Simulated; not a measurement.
# Two states of CrF$_{2}$

```
Cr F
1.0
     4.75943    0.00000    0.00000
     0.00000    4.74534    0.00000
    -0.39908    0.00000    3.50265
Cr F
2 4
Direct
  0.00000 0.00000 0.00000
  0.50000 0.50000 0.50000
  0.29700 0.29700 0.04400
  0.20300 0.79700 0.45600
  0.70300 0.70300 0.95600
  0.79700 0.20300 0.54400
```

Single point with r2SCAN. Cutoff 500 eV, PAW datasets, 4×4×5 Γ-centred k mesh, fermi-dirac filling (width 0.1 eV).

State A: Cr1 up, Cr2 down (collinear spin). State B: Cr1 up, Cr2 up (collinear spin).

Q: Compare the two self-consistent states.

A: State B is lower by 2.6 meV an atom at zero smearing.

```csv
state,free energy (meV/atom),largest moment in a small sphere (μB),net moment (μB/cell),gap on mesh (eV),pressure (GPa),largest force (eV/Å)
A,2.6,3.11,0.00,1.62,-2.8,0.21
B,0.0,3.13,8.00,1.25,-2.5,0.19
```

Origin: a database entry at a rescaled volume. Caveats: an odd or shifted mesh can miss the band edges, so this level's true gap may be smaller.

Of two timed runs behind this (inputs of 6 atoms), the shorter took 98 s of wall time and the longer 2 min, on one thread (processor not recorded). The program was a development build.
